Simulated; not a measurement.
## An input for SrO

We look at SrO: a measured crystal structure (space group Fm-3m), with 2 atoms per cell. Source: COD entry 7200689; it may be a high-temperature, high-pressure or metastable form.

Computed with DFT, PBE, PAW, plane waves, scalar-relativistic (development build ahead of 0.2.0).

```yaml
crystal:
  lattice:
    - [0.0, 2.58066, 2.58066]
    - [2.58066, 0.0, 2.58066]
    - [2.58066, 2.58066, 0.0]
  atoms:
    - { symbol: Sr, position: [0.0, 0.0, 0.0] }
    - { symbol: O, position: [0.5, 0.5, 0.5] }
hamiltonian:
  xc: pbe
  pseudopotentials: { kind: paw }
basis:
  ecutwfc: "420 ev/atom"
kpoints:
  mp_grid: { grid: [6, 6, 6] }
scf:
  occupations: { method: fermi_dirac, width: 0.1 }
  lower_state_search: "off"
output:
  forces: true
  stress: true
```

Gaps of semilocal functionals run low against measured ones.

Launched as:
```sh
dft run input.yaml --threads 2 --pin off --max-ram 5120MiB --backend cpu --events-out ev --progress --plain --runs-dir out
```

Machine: 2 threads of Arm Neoverse V1 (shared host).

**Question.** Does the program run this input?

**Answer.** No, it refuses it: YAML parse error: error: line 13 column 12: unknown unit factor `ev/atom` [...]

**Question.** What has to change?

**Answer.** The fault: cutoff in an unknown unit. The cutoff is an energy, such as 420 eV. Without it the same cell converges in 7 iterations, with a gap of 3.32 eV on the k-mesh.
